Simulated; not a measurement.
## LiAg, space group Pm-3m: a single point, step by step

With the Python package of the program (0.2.0).

Run as a notebook:

**Cell 1**
```python
from pathlib import Path

import dft as az
import numpy as np
from pymatgen.core import Structure
```

**Cell 2**
```python
FUNCTIONAL = "PBEsol"
KGRID = (7, 7, 7)
SMEARING_WIDTH = 0.1
```

**Cell 3**
```python
system = (
    az.Lattice.of((3.168, 0.0, 0.0), (0.0, 3.168, 0.0), (0.0, 0.0, 3.168))
    .atom("Li", (0.0, 0.0, 0.0))
    .atom("Ag", (0.5, 0.5, 0.5))
)
```

**Cell 4**
```python
system.resolved().tree()["lattice"]
```
Output:
```text
((3.168, 0.0, 0.0), (0.0, 3.168, 0.0), (0.0, 0.0, 3.168))
```

**Cell 5**
```python
# the calculation
model = (
    system.calculation()
    .functional(FUNCTIONAL)
    .kpoints(*KGRID, center="gamma")
    .occupations(az.OccupationsMethod.FERMI_DIRAC, width=SMEARING_WIDTH)
    .populations()
    .stress()
)
outcome = model.run(threads=1)
data = outcome.report

outcome.lattice.cell_ang
```
Output:
```text
DeckWarning: basis.ecutwfc = 420 eV, auto-derived from the records' recommended cutoffs: set by Li (normal level)
array([[3.168, 0.   , 0.   ],
       [0.   , 3.168, 0.   ],
       [0.   , 0.   , 3.168]])
```

**Cell 6**
```python
type(outcome).__name__, type(data).__name__
```
Output:
```text
('RunOutcome', 'dict')
```

**Cell 7**
```python
data["n_electrons"]
```
Output:
```text
22.0
```

**Cell 8**
```python
print(f"free energy      {data['free_energy_ev']:.5f} eV")
print(f"per atom         {data['free_energy_ev'] / len(outcome.lattice.sites):.5f} eV")
print(f"SCF iterations   {data['n_iterations']}  (converged: {data['converged']})")
```
Output:
```text
free energy      -7725.59871 eV
per atom         -3862.79935 eV
SCF iterations   6  (converged: True)
```

**Cell 9**
```python
final = Structure(outcome.lattice.cell_ang, [s.symbol for s in outcome.lattice.sites], [s.position_frac for s in outcome.lattice.sites])
# count neighbours out to a fixed multiple of the shortest distance
for index, (site, neighbours) in enumerate(zip(final, final.get_all_neighbors(5.5))):
    first = min(n.nn_distance for n in neighbours)
    shell = [n for n in neighbours if n.nn_distance < 1.1 * first]
    mean = sum(n.nn_distance for n in shell) / len(shell)
    print(f"atom {index} {site.specie.symbol}: {len(shell)} neighbours within 1.1 of the shortest distance, mean {mean:.3f} A")
```
Output:
```text
atom 0 Li: 8 neighbours within 1.1 of the shortest distance, mean 2.744 A
atom 1 Ag: 8 neighbours within 1.1 of the shortest distance, mean 2.744 A
```

**Cell 10**
```python
files = Path(outcome.write_results("tables"))
print((files / "populations.tsv").read_text())
```
Output:
```text
# site	symbol	l	j	q
# orbitals = lowdin
# n_electrons = 22.000000
# spilling = 0.008550
0	Li	0_1S	-	1.977928
0	Li	0_2S	-	0.777964
1	Ag	0_4S	-	1.985642
1	Ag	0_5S	-	1.175149
1	Ag	1_4P	-	5.996072
1	Ag	2_4D	-	9.899136
```

**Cell 11**
```python
lines = ["| quantity | value |", "|---|---|"]
lines.append(f"| free energy per atom | {data['free_energy_ev'] / len(outcome.lattice.sites):.4f} eV |")
lines.append(f"| Fermi level | {data['fermi_energy_ev']:.3f} eV |")
lines.append(f"| volume per atom | {data['setup']['cell_volume_ang3'] / len(outcome.lattice.sites):.3f} A^3 |")
lines.append(f"| valence electrons | {data['n_electrons']:g} |")
Path("summary.md").write_text("\n".join(lines) + "\n")
```
Output:
```text
160
```

**Cell 12**
```python
# pressure is a third of the trace
sigma = data["stress_gpa"]
voigt = [sigma[0][0], sigma[1][1], sigma[2][2], sigma[1][2], sigma[0][2], sigma[0][1]]
print("stress xx yy zz yz xz xy (GPa, compression positive):", " ".join(f"{s:.3f}" for s in voigt))
print("P =", round(10 * float(np.mean(voigt[:3])), 2), "kbar")
```
Output:
```text
stress xx yy zz yz xz xy (GPa, compression positive): -2.360 -2.360 -2.360 0.000 0.000 0.000
P = -23.6 kbar
```

File `summary.md` afterwards:
```text
| quantity | value |
|---|---|
| free energy per atom | -3862.7994 eV |
| Fermi level | 10.161 eV |
| volume per atom | 15.897 A^3 |
| valence electrons | 22 |
```

Caveats:
- Absolute energies stand on the zero of these potentials, so only differences at equal settings mean something.
- For a metal this k-point mesh is coarse: on a finer one energies can move by several to tens of meV an atom and pressures by half a GPa or more, differences at one mesh by less.
- The starting cell is as deposited in a crystallographic database; the results hold for this polymorph, which needn't be the stable one.
- Warnings are shown shortened and without file and line.
- Timing: 1.3 s on 1 thread of Arm Neoverse V2, with other jobs on the host, peak memory 0.35 GiB.

(Lines on the test bed's own set-up are left out of the output.)
